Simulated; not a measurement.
**CdAg: enthalpy under pressure, worked through**

These are results of an electronic-structure code, DFT PBE, scalar-relativistic, plane waves, PAW, not measurements. Run with 420 eV cutoff, 12×12×12 k-mesh, Gaussian smearing of 0.10 eV, no spin polarisation.

Starting point, cell and atoms relaxed:

```yaml
crystal:
  lattice:
    - [3.38791, 0.00000, 0.00000]
    - [0.00000, 3.38791, 0.00000]
    - [0.00000, 0.00000, 3.38791]
  atoms:
    - { symbol: Cd, position: [0.50000, 0.50000, 0.50000] }
    - { symbol: Ag, position: [0.00000, 0.00000, 0.00000] }
```

Cell and atoms were relaxed at each target pressure within the start's symmetry (Pm-3m), at zero temperature; other phases can be more stable under pressure. H = E + PV with P the target; E is the free energy at the smearing used, whose derivative the pressure is, per atom and counted from zero pressure. The mesh named is that at zero pressure; some other pressures ran on another.

```
P (GPa) V (Å³/atom) E − E0 (meV) H − H0 (meV)
      0       19.443           0.0           0.0
      1       19.186           0.8         120.5
      4       18.544          10.6         473.5
     12       17.312          69.8        1366.5
     25       15.996         214.4        2710.4
     50       14.481         558.7        5077.8
     90       13.056        1165.7        8499.9
```

Thermodynamics gives dH/dP = V along a relaxed path. Integrate V over P by the trapezoid rule and compare with the computed enthalpies.

With 1 eV/Å³ = 160.22 GPa, each step adds the mean volume times ΔP / 160.22:
```
P (GPa)  ∫V dP (meV) H − H0 (meV) difference (meV)
      1        120.6         120.5               0.0
      4        473.8         473.5               0.3
     12       1369.0        1366.5               2.5
     25       2720.3        2710.4               9.8
     50       5098.1        5077.8              20.3
     90       8535.6        8499.9              35.6
```

V(P) curves upward, so the trapezoid rule runs high; integrating a smooth curve through the same points puts that excess at about 32.5 meV at 90 GPa, against the 35.6 meV found. What is left comes from the shape of V(P) between points this far apart, and from the mesh, the smearing and the stress tolerance.

At 90 GPa, how much of the enthalpy change is stored energy and how much is the PV term?

E rises by 1166 meV/atom and PV is 90 × 13.056 / 160.22 = 7334 meV/atom, so PV makes 86 % of ΔH. So between rival structures at high pressure a small difference in volume can outweigh the difference in energy: 1 % of this volume is worth 73.3 meV/atom at this pressure.

What bulk modulus do the lowest pressures give?

From the pressures that the runs reached, -1.00 GPa (19.711 Å³) and 1.00 GPa (19.186 Å³), B = −ΔP/Δln V = 2.00 / 0.0270 = 74 GPa, a mean over that range.

Run times: 8 of the runs behind this (inputs of 2 atoms) needed 4.4 to 39 s of wall time each (median 24 s), on 1 to 4 threads of Arm Neoverse V2 (where recorded). For example: PBE cell relaxation, 4.4 s on 4 threads. Launch command of the longest: `dft run input.yaml --threads 1 --pin off --max-ram 1331MiB --backend cpu --events-out ev --progress --plain --runs-dir out`. Some hosts were shared, so the times are rough. The program was a development build.
